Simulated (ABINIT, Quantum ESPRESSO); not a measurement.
## How far PBE, PBEsol, LDA miss the measured electronic dielectric constant

Computed electronic dielectric constant beside measured values. The value is the mean of the clamped-ion tensor's diagonal. Brackets give the space group and the cell's volume in Å³ per atom. Spin polarisation and spin-orbit coupling are off unless named.

- PBE: Quantum ESPRESSO (GBRV 1.5 PBE) for LiF, KCl, NaCl, KI, NaI, SiC; Quantum ESPRESSO (PseudoDojo 0.4.1 SR PBE standard) for KBr, MgO; ABINIT (SG15 NC PBE v1.2) for ZnSe; cutoffs 612 to 1143 eV; k meshes of 64 to 512 points
- PBEsol: Quantum ESPRESSO (GBRV 1.5 PBEsol) for LiF, KCl, NaCl, NaI, SiC; Quantum ESPRESSO (PseudoDojo 0.4.1 SR PBEsol standard) for KBr, KI, MgO; ABINIT (PseudoDojo NC SR PBEsol v0.4.1 standard) for ZnSe; cutoffs 612 to 1143 eV; k meshes of 216 to 512 points
- LDA: Quantum ESPRESSO (GBRV 1.5 LDA) for LiF, KCl, NaCl, NaI, SiC; Quantum ESPRESSO (PseudoDojo 0.4.1 SR LDA standard) for KBr, KI, MgO; ABINIT (PseudoDojo NC SR LDA v0.4.1 standard) for ZnSe; cutoffs 612 to 1143 eV; k meshes of 216 to 512 points

| crystal | measured | T (K) | PBE | PBEsol | LDA |
| --- | --- | --- | --- | --- | --- |
| LiF (Fm-3m; 8.17) | 1.93 | - | 2.050 | 2.075 | 2.086 |
| KCl (Fm-3m; 31.15) | 2.19 | 80 | 2.322 | 2.358 | 2.397 |
| NaCl (Fm-3m; 21.81) | 2.34 | 80 | 2.533 | 2.579 | 2.619 |
| KBr (Fm-3m; 35.94) | 2.36 | - | 2.553 | 2.589 | 2.626 |
| KI (Fm-3m; 44.09) | 2.65 | - | 2.871 | 2.914 | 2.948 |
| MgO (Fm-3m; 9.22) | 2.964 | - | 3.179 | 3.218 | 3.199 |
| NaI (Fm-3m; 33.90) | 3.01 | - | 3.376 | 3.423 | 3.460 |
| SiC (F-43m; 10.35) | 6.52 | 300 | 6.942 | 7.045 | 6.969 |
| ZnSe (F-43m; 22.76) | 5.9 | - | 7.426 | 7.585 | 7.814 |

Measured values are compiled from printed reference works, often rounded. A dash under T means that the source gives none.

Which level comes closest to experiment over this set, and how do the others err?

PBE comes closest. Mean absolute errors: PBE 9.9, PBEsol 11.6, LDA 12.7 %; mean signed errors: PBE +9.9, PBEsol +11.6, LDA +12.7 %. The worst miss is LDA on ZnSe (+32.4 %). PBE: where the gap is too small the electrons are too polarisable. LDA: too small a gap makes the electrons too polarisable. The runs are for a static lattice, while the measurements hold temperature and zero-point motion. Crystals with small gaps need finer meshes and spin-orbit coupling for this value. Values hold for the database cell as given, which isn't always the measured one. LDA stands for any of its common fits to the electron gas. Columns can differ in potentials, cutoffs, meshes and task within a row, which adds scatter of its own. The rows come from several programs.

Timing: PBE phonon run in Quantum ESPRESSO, 2.1 min on 4 MPI ranks. The hosts were shared with other jobs. The version of Quantum ESPRESSO was 7.5.
